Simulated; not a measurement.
## WO3: hydrostatic pressure series

Level of theory: DFT PBE+U, scalar-relativistic, plane waves, PAW. Run with 420 eV cutoff, 6×6×8 k-mesh, Gaussian smearing of 0.02 eV, no spin polarisation, U_eff W 6.2 eV on d shells.

Reference structure (relaxed):

```xyz
12
Lattice="7.4435 0.0000 0.0000 -3.7217 6.4462 0.0000 0.0000 0.0000 3.8273" Properties=species:S:1:pos:R:3 pbc="T T T"
W     1.8609    3.2231    0.0000
W    -1.8609    3.2231    0.0000
W     3.7217    0.0000    0.0000
O     0.0000    2.7621    0.0000
O     1.3296    5.0652    0.0000
O     3.7217    3.6841    0.0000
O     5.0514    1.3811    0.0000
O    -1.8609    3.2231    1.9136
O     3.7217    0.0000    1.9136
O     1.8609    3.2231    1.9136
O    -1.3296    5.0652    0.0000
O     2.3921    1.3811    0.0000
```

Cell and atoms are relaxed at each pressure within the symmetry of the start, at zero temperature, so transitions that lower the symmetry aren't seen. The k-mesh given is that at zero pressure and may differ at others. a, b and c are the lengths of the cell vectors above. Gaps are Kohn–Sham gaps over the whole zone.

Spin-orbit coupling is left out, which matters for the bands and energies of heavy elements.

| P (GPa) | V (Å³/atom) | V/V0 | a (Å) | b (Å) | c (Å) |
| --- | --- | --- | --- | --- | --- |
| -3 | 15.58 | 1.018 | 7.491 | 7.491 | 3.846 |
| 0 | 15.30 | 1.000 | 7.443 | 7.443 | 3.827 |
| 3 | 15.05 | 0.984 | 7.399 | 7.399 | 3.810 |
| 8 | 14.67 | 0.959 | 7.330 | 7.330 | 3.784 |
| 15 | 14.20 | 0.928 | 7.241 | 7.241 | 3.751 |
| 30 | 13.35 | 0.872 | 7.077 | 7.077 | 3.694 |

Problem. What bulk modulus and pressure derivative fit these points?

Solution. A third-order Birch–Murnaghan fit gives B0 = 178 GPa and B0' = 3.1.

Problem. Which cell vector or vectors give way most up to 30 GPa?

Solution. a and b: the changes are a -4.9 %, b -4.9 %, c -3.5 %.

Problem. What does pressure do to the gap?

Solution. The gaps are 1.08 eV at -3 GPa, 1.11 eV at 0 GPa, 1.13 eV at 3 GPa, 1.17 eV at 8 GPa, 1.22 eV at 15 GPa, 1.30 eV at 30 GPa.

This form isn't the usual stable structure of the compound.

Timing: 12 of the runs behind this (inputs of 12 atoms) took 30 s to 3 min of wall time each (median 72 s), on 2 threads of Intel Xeon Platinum 8375C (Ice Lake) or Intel Xeon at 2.5 GHz (Skylake/Cascade Lake). For example: PBE+U cell relaxation, 75 s. Launch command: `dft run input.yaml --threads 2 --pin off --max-ram 5120MiB --backend cpu --events-out ev --progress --plain --runs-dir out`. The hosts were shared, and the program was a development build.
